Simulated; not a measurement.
Runs of the program on ZrPbO3. Symmetry: Pm-3m, No. 221, cubic system. Conventional cell: a = 4.209 Å, b = 4.209 Å, c = 4.209 Å, α = 90.00°, β = 90.00°, γ = 90.00°. Pb (site symmetry m-3m) is surrounded by 12 O at 2.98 Å. Zr (site symmetry m-3m) is surrounded by 6 O at 2.10 Å. O (site symmetry 4/mmm) has 2 Zr at 2.10 Å as nearest neighbours. The cell is a database's computed one.

| task | level | potentials or basis | k mesh | cutoff (eV) | smearing | basis error allowed | gap on the mesh (eV) | pressure (GPa) |
| --- | --- | --- | --- | --- | --- | --- | --- | --- |
| band structure | PBEsol | all-electron LAPW, scalar-relativistic | 6 × 6 × 6 | 317 | fermi-dirac 0.05 eV | 0.002 eV/atom | 2.19 | -7.4 |
| single point | PBEsol | all-electron LAPW, scalar-relativistic | 4 × 4 × 4 | 317 | fermi-dirac 0.03 eV | 0.002 eV/atom | 2.19 | -7.4 |
| single point | PBEsol | all-electron LAPW, scalar-relativistic | 6 × 6 × 6 | 343 | fermi-dirac 0.05 eV | 0.001 eV/atom | 2.19 | -7.4 |
| dielectric tensor | PBEsol | all-electron PAW datasets made for the crystal | 6 × 6 × 6 | 430 | fixed | - | 2.19 | - |
| band structure | LDA | all-electron LAPW, scalar-relativistic | 6 × 6 × 6 | 316 | fermi-dirac 0.05 eV | 0.002 eV/atom | (a) | -11.2 |

Alike in all rows: no spin polarisation; cell as given.

Task: Fill in the values left out.

Result: (a) 2.17.

Caveats: spin-orbit coupling is left out, which as a rule narrows the gap of such compounds by several tenths of an eV.

A k mesh can miss the band edges, and the runs leave out spin-orbit coupling on Pb, Zr.

Not every run made on this cell is shown here.

Run times: 5 timed runs behind this (inputs of 5 atoms) took 8.5 to 44 s of wall time each (median 9 s), on 4 threads of various Arm Neoverse and Intel Xeon processors. Among them: LDA band structure, 8.5 s; PBEsol band structure, 8.5 s; PBEsol single point (2 runs), 9 to 12 s each. The times give a sense of scale, and aren't a controlled comparison. The hosts were shared, and the program was a development build.
